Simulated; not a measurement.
## TiPd: changes ranked by their effect on the pressure

```xyz
2
Lattice="3.1800 0.0000 0.0000 0.0000 3.1800 0.0000 0.0000 0.0000 3.1800" Properties=species:S:1:pos:R:3 pbc="T T T"
Ti    1.5900    1.5900    1.5900
Pd    0.0000    0.0000    0.0000
```

Atom numbers follow the list: Ti1, Pd2.

The cell is COD entry 1523469, as deposited and not checked against the literature; nothing was relaxed.

Spin polarisation is left out, and whether a magnetic state lies lower isn't shown here.

These are results of an electronic-structure code, DFT, PBE, all-electron LAPW, scalar-relativistic, not measurements.

The runs use a Γ-centred 13×13×13 k mesh, Fermi–Dirac smearing of 0.08 eV, basis error target 0.5 meV/atom, no spin polarisation.

In this reference run the pressure is -0.5 GPa (positive in compression). Each change below is made alone, on the same k mesh, with fractional coordinates held unless an atom is moved; x, y and z are the Cartesian axes.

(1) One change shifts the pressure by +3.2 GPa. Which?
A. volume scaled by 0.98
B. functional pbesol
C. no relativity
D. atom 2 (Pd) moved by (0.0500, 0.0000, 0.0000) Å
E. functional lda
F. volume scaled by 1.02

## Answers

(1) A. The others give: functional lda, -11.0 GPa; volume scaled by 1.02, -2.8 GPa; atom 2 (Pd) moved by (0.0500, 0.0000, 0.0000) Å, +0.1 GPa; no relativity, +4.9 GPa; functional pbesol, -6.4 GPa.

Cost: 7 timed runs behind this (inputs of 2 atoms) took 24 to 92 s of wall time each (median 26 s), on one thread of Arm Neoverse V2. Launch command: `dft run input.yaml --threads 1 --pin off --max-ram 2048MiB --backend cpu --events-out ev --progress --plain --runs-dir out`. The hosts were shared, so the times are rough. The program was a development build.
